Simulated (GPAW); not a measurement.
TaS2:

```
Ta S
1.0
     3.33852    0.00000    0.00000
    -1.66926    2.89124    0.00000
     0.00000    0.00000   12.55107
Ta S
2 4
Direct
  0.00000 0.00000 0.75000
  0.00000 0.00000 0.25000
  0.33333 0.66667 0.37347
  0.66667 0.33333 0.62653
  0.66667 0.33333 0.87347
  0.33333 0.66667 0.12653
```

The cell is a database's computed one.

```yaml
Program: GPAW 26.7.0
Task: relaxation of cell and atoms
Functional: AM05
Dispersion: D4
Potentials_or_basis: PAW data sets generated in the run's folder for this functional
Cutoff: 600 eV
Basis: pw
k_mesh: 6 × 6 × 2
Occupations: fermi-dirac, width 0.05 eV
Spin: no spin polarisation
```

At the start: pressure -3.9 GPa; volume 20.19 Å³/atom.

How do energy, volume and symmetry change on relaxing?

Over 13 steps the energy falls by 17.7 meV/atom and the volume is 18.40 Å³/atom (-8.9 %); space group P6_3/mmc (No. 194, to 0.05 Å).

The path:
```tsv
step	energy change (eV)	largest force (eV/Å)	pressure (GPa)	volume (Å³)
1	0.0000	0.0597	-3.86	121.15
2	-0.0115	0.0037	-3.38	120.73
3	-0.0590	0.3423	0.20	117.46
4	-0.0666	0.2944	0.32	117.00
5	-0.0809	0.0360	-0.10	116.02
6	-0.0811	0.0195	-0.23	116.06
7	-0.0823	0.0222	-0.54	116.07
8	-0.0842	0.0693	-0.89	115.87
9	-0.0893	0.1377	-1.38	114.99
10	-0.0974	0.1911	-1.65	112.92
11	-0.1029	0.1538	-1.18	111.10
12	-0.1060	0.0480	-0.32	110.29
13	-0.1062	0.0007	0.00	110.37
```

Final structure:
```
Ta S
1.0
     3.27217    0.00004   -0.00005
    -1.63605    2.83380    0.00005
    -0.00018    0.00010   11.90301
Ta S
2 4
Direct
  0.00000 0.00000 0.75000
  0.00000 0.00000 0.25000
  0.33334 0.66666 0.38145
  0.66666 0.33334 0.61855
  0.66667 0.33333 0.88145
  0.33333 0.66667 0.11855
```

Caveat: the k mesh is coarse (spacing up to 0.36 Å⁻¹), so the values aren't converged; the real-space grid changes only in steps as the cell moves.

Timing: the AM05+D4 cell relaxation behind this (6 atoms in its input) took 15 min on one thread of Arm Neoverse V2. The host was shared, so the time is rough.
